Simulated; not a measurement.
## CaYAl3O7: field gradients at two levels of theory

Cell: a computed structure from the Materials Project (it need not be an observed phase).

```cif
data_CaYAl3O7
_symmetry_space_group_name_H-M 'Cmm2'
_symmetry_Int_Tables_number 35
_cell_length_a 10.9566
_cell_length_b 10.9892
_cell_length_c 5.0981
_cell_angle_alpha 90.000
_cell_angle_beta 90.000
_cell_angle_gamma 90.000
loop_
_atom_site_label
_atom_site_type_symbol
_atom_site_symmetry_multiplicity
_atom_site_Wyckoff_symbol
_atom_site_fract_x
_atom_site_fract_y
_atom_site_fract_z
Ca Ca 4 e 0.5000 0.8389 0.4846
Y Y 4 d 0.1615 0.0000 0.5150
Al5 Al 4 c 0.2500 0.2500 0.9991
Al7 Al 4 e 0.5000 0.6426 0.0438
Al8 Al 4 d 0.3543 0.0000 0.9560
O11 O 8 f 0.6253 0.7120 0.2008
O12 O 8 f 0.2792 0.8771 0.7952
O19 O 4 e 0.5000 0.6307 0.7013
O20 O 4 d 0.3472 0.0000 0.2973
O23 O 2 b 0.5000 0.0000 0.8167
O24 O 2 a 0.0000 0.0000 0.2051
```

One atom of each set is listed; the run and its k-mesh use a cell of 24 atoms with edges of 7.76, 7.76, 5.10 Å.

First run. The numbers come from a DFT calculation (PBE, plane waves and PAW, scalar-relativistic, 420 eV cutoff, Γ-centred 3×3×5 k-points, Fermi–Dirac smearing 0.02 eV).

| site | V_zz (10²¹ V/m²) | η |
| --- | --- | --- |
| Ca | -3.38 | 0.34 |
| Y | -11.18 | 0.25 |
| Al5 | -0.73 | 0.79 |
| Al7 | -1.98 | 0.65 |
| Al8 | -1.97 | 0.49 |
| O11 | -1.50 | 0.07 |
| O12 | -1.91 | 0.69 |
| O19 | 1.72 | 0.33 |
| O20 | -1.60 | 0.27 |
| O23 | 1.22 | 0.66 |
| O24 | 0.54 | 0.99 |

Second run. The same atoms and settings, except that the functional is r2SCAN and the cutoff is 500 eV.

Task: What does the second run give?

Result: 

| site | V_zz | η | change of V_zz |
| --- | --- | --- | --- |
| Ca | -3.48 | 0.35 | -0.10 |
| Y | -11.49 | 0.23 | -0.31 |
| Al5 | -0.70 | 0.85 | +0.03 |
| Al7 | -2.01 | 0.63 | -0.03 |
| Al8 | -1.99 | 0.48 | -0.02 |
| O11 | -1.48 | 0.20 | +0.02 |
| O12 | -1.78 | 0.63 | +0.13 |
| O19 | 1.65 | 0.38 | -0.07 |
| O20 | -1.55 | 0.19 | +0.05 |
| O23 | 1.01 | 0.64 | -0.21 |
| O24 | 0.55 | 0.43 | +0.01 |

The largest change of V_zz is on Y, from -11.18 to -11.49. In per cent, |V_zz| changes by +3 on Ca, +3 on Y, -4 to +1 on Al, -17 to +2 on O (all sites that start above 0.5). Where |V_zz| stays above 0.1, η moves most on O24, from 0.99 to 0.43.

Without spin–orbit coupling (the program notes it for Y) the gradients can shift by some per cent, and by up to a factor of two, as the program warns.
For the second run: At this cell the principal stresses reach 5 GPa in size with r2SCAN, which can matter for small gradients. The largest force is 0.3 eV/Å, so the atoms aren't at the calculated equilibrium and relaxing them would move these values. With these PAW files V_zz is typically within 2 to 3 % of all-electron values, but misses above 10 % occur on Al.

Of two timed runs behind this (inputs of 24 atoms), the shorter needed 63 s of wall time and the longer 2 min, on one thread of Arm Neoverse V1. Launch command: `dft run input.yaml --threads 1 --pin off --max-ram 2560MiB --backend cpu --events-out ev --progress --plain --runs-dir out`. The hosts were shared, and the program was a development build.
